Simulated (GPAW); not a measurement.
Here is a GPAW 26.7.0 calculation.

The input run.py:

```python
from ase.eos import EquationOfState
from ase.io import Trajectory, read
from ase.units import GPa
from gpaw import GPAW, PW

atoms = read('POSCAR')

traj = Trajectory('eos.traj', 'w')
volumes, energies = [], []
for x in [0.94, 0.96, 0.98, 1.0, 1.02, 1.04, 1.06]:
    a = atoms.copy()
    a.set_cell(atoms.cell * x**(1 / 3), scale_atoms=True)
    calc = GPAW(mode=PW(800),
                xc='PBE',
                kpts={'size': (9, 9, 3), 'gamma': True},
                occupations={'name': 'fermi-dirac', 'width': 0.05},
                nbands=46,
                convergence={'density': 1e-05, 'energy': 1e-05},
                maxiter=150,
                txt=f'eos-{x:.2f}.txt')
    a.calc = calc
    energies.append(a.get_potential_energy(force_consistent=True))
    volumes.append(a.get_volume())
    p = -a.get_stress()[:3].mean() / GPa
    calc.write(f'eos-{x:.2f}.gpw')
    traj.write(a)
    print(f'{x:.2f} {volumes[-1]:10.4f} A^3 {energies[-1]:14.6f} eV {p:9.3f} GPa', flush=True)

v0, e0, B = EquationOfState(volumes, energies, eos='birchmurnaghan').fit()
print(f'V0 = {v0:.4f} A^3, E0 = {e0:.6f} eV, B0 = {B / GPa:.2f} GPa')
```

Contents of POSCAR:

```
LuSb2
1.0
    1.6428930000     -3.1550470000      0.0000000000
    1.6428930000      3.1550470000      0.0000000000
    0.0000000000      0.0000000000      8.6287830000
Lu Sb
1 2
Direct
    0.0000000000      0.0000000000      0.0000000000
    0.0000000000      0.5000000000      0.2885730000
    0.5000000000      0.0000000000      0.7114270000
```

Potentials or basis: GPAW PAW data sets (gpaw-data 1.2.1), pw.

Run with:

```bash
$ OMP_NUM_THREADS=1 python run.py
```

(1) Predict the pressure derivative of the bulk modulus.

(2) Estimate the bulk modulus at fixed shape and positions.

Results:

(1) 4.1.

(2) 51 GPa.

Caveat: one-centre terms of the f shell are cut off; the cell was scaled at fixed shape and fractional positions, which overstates the stiffness of a crystal with free parameters, most of all of layers and chains.

Cost: the PBE equation of state behind this (3 atoms in its input) took 26 min (wall time) on one thread of Arm Neoverse V1. The host was shared, so the time is rough.
